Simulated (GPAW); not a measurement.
InCo3N:

```
CELL_PARAMETERS angstrom
3.82710 0.00000 0.00000
0.00000 3.82710 0.00000
0.00000 0.00000 3.82710
ATOMIC_POSITIONS crystal
In 0.00000 0.00000 0.00000
Co 0.00000 0.50000 0.50000
Co 0.50000 0.00000 0.50000
Co 0.50000 0.50000 0.00000
N 0.50000 0.50000 0.50000
```

The cell comes from a database or a generator and needn't be the stable form of this composition.

Base run:

```yaml
Program: GPAW 26.7.0
Functional: PBEsol
Potentials_or_basis: PAW data sets generated in the run's folder for this functional
Cutoff: 800 eV
Basis: pw
k_mesh: 5 × 5 × 5
Occupations: fermi-dirac, width 0.05 eV
Spin: collinear spin, ferromagnetic start
Starting_moments: "[0.0, 2.0, 2.0, 2.0, 0.0] μB"
```

Its results: pressure -5.2 GPa.

Problem. After a change of settings the same cell gave: pressure -7.6 GPa. Which change was it?
A. spin from collinear spin, ferromagnetic start to no spin polarisation
B. functional from PBEsol to PBE; potentials or basis from PAW data sets generated in the run's folder for this functional to GPAW PAW data sets (gpaw-data 1.2.1)
C. functional from PBEsol to r2SCAN; potentials or basis from PAW data sets generated in the run's folder for this functional to GPAW PAW data sets (gpaw-data 1.2.1)
D. functional from PBEsol to revPBE; potentials or basis from PAW data sets generated in the run's folder for this functional to the program's PAW data sets (release 1.2.1) made for this functional

Solution. A.

Timing: 8 timed runs behind this (inputs of 5 atoms) took 23 s to 8.6 min of wall time each (median 3.7 min), on one thread of Arm Neoverse V2. For example: PBEsol single point, 23 s; PBE band structure, 3.6 min; PBEsol band structure, 3.7 min; revPBE band structure, 3.7 min; r2SCAN band structure, 8.6 min. Each time covers all that its run computed. The hosts were shared, so the times are rough.
